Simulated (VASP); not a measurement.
# PbTe: how does this run end? (new choice of local references for a machine-learned force field)

PbTe, Pnma (no. 62), 16 atoms in the cell. PBEsol, machine-learned force field (reselection and refit); PAW potentials Pb, Te (PBE set).

INCAR:
```
ML_LMLFF = True ; ML_MODE = select
ML_ICRITERIA = 3 ; LWAVE = False
LCHARG = False ; ML_SCLC_CTIFOR = 0.6
```

KPOINTS:
```
k-points
0
Gamma
  1 1 1
```

POSCAR:
```
TePb
1.0
    7.9717385000      0.0000000000      0.0000000000
    0.0000000000      9.1411657800      0.0000000000
    0.0000000000      0.0000000000      7.9149684600
Pb Te
8 8
Direct
    0.9984680700      0.1250000000      0.2512549200
    0.9984680700      0.6250000000      0.2512549200
    0.4984680700      0.1250000000      0.2487450800
    0.4984680700      0.6250000000      0.2487450800
    0.5015319300      0.3750000000      0.7512549200
    0.5015319300      0.8750000000      0.7512549200
    0.0015319300      0.3750000000      0.7487450800
    0.0015319300      0.8750000000      0.7487450800
    0.7510934300      0.1250000000      0.9166170000
    0.7510934300      0.6250000000      0.9166170000
    0.2510934300      0.1250000000      0.5833830000
    0.2510934300      0.6250000000      0.5833830000
    0.7489065700      0.3750000000      0.4166170000
    0.7489065700      0.8750000000      0.4166170000
    0.2489065700      0.3750000000      0.0833830000
    0.2489065700      0.8750000000      0.0833830000
```

Commands:
```
cat potpaw_PBE.64/Pb/POTCAR potpaw_PBE.64/Te/POTCAR > POTCAR
# ML_AB: 20 structures taken evenly from ../ML_AB.train, without thresholds and local references
mpirun -np 4 vasp_gam > vasp.out
```

## Answer

VASP stops with «Using Bayesian error threshold values from ML_AB file was selected (ML_ICRITERIA=3) but not all structures contain a CTIFOR value. Please use a different method to obtain Bayesian error thresholds (ML_ICRITERIA tag)».

Cause: stored thresholds asked for where the file has none.

Changes that mend it:
```
- ML_ICRITERIA = 3
+ ML_ICRITERIA = 0
+ ML_CTIFOR = 0.02
```
